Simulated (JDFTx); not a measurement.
**CaS (Oldhamite) under changes of volume**

One of the cells (22.979 Å³/atom); the others are scaled copies at fixed shape and fractional positions:

```
CELL_PARAMETERS angstrom
0.00000 2.84300 2.84300
2.84300 0.00000 2.84300
2.84300 2.84300 0.00000
ATOMIC_POSITIONS crystal
Ca 0.00000 0.00000 0.00000
S 0.50000 0.50000 0.50000
```

- Program: JDFTx 1.7.0 (patched build)
- Functional: LDA
- Potentials or basis: PseudoDojo-SR-LDA-0.4.1-standard with smoothed tails
- Cutoff: 980 eV
- Density cutoff: 7837 eV
- k mesh: 8 × 8 × 8
- Occupations: fermi-dirac, width 0.05 eV
- Spin: no spin polarisation

```tsv
volume (Å³/atom)	energy over the lowest point (meV/atom)	pressure (GPa)	gap on the mesh (eV)
21.600	0.00	-0.3	1.98
22.060	2.77	-1.6	2.04
22.519	9.17	-2.8	2.09
22.979	18.84	-3.9	2.14
23.439	31.41	-4.9	2.19
23.898	46.61	-5.7	2.23
24.358	?	?	?
```

Task: What does the run at 24.358 Å³/atom give?

Result: Energy over the lowest point 64.14 meV/atom; pressure -6.5 GPa; gap on the mesh 2.27 eV.

Worked out: A Birch-Murnaghan fit of order 3 (a polynomial in V^(-2/3)) to the other rows has its minimum at 21.51 Å³/atom, just outside them, with B0 = V·E''(V) = 67 GPa and B' = 4.1. It gives 64.18 meV/atom at 24.358 Å³/atom, against the run's 64.14, and -dE/dV = -6.5 GPa, against -6.5. A straight line through the other rows of the gap, of slope 2.47 eV per unit of ln V, extrapolates to 2.28 eV, against the run's 2.27.

Energies are extrapolated to zero smearing.

A mesh can miss the band edges.

Run times: 7 timed runs behind this (LDA equation of state; inputs of 2 atoms) needed 68 to 77 s of wall time each (median 72 s), on 2 threads of Arm Neoverse V1. Launch command: `jdftx -c 2 -i CaS.in -o CaS.out`. The hosts were shared with other jobs, which can slow a run.
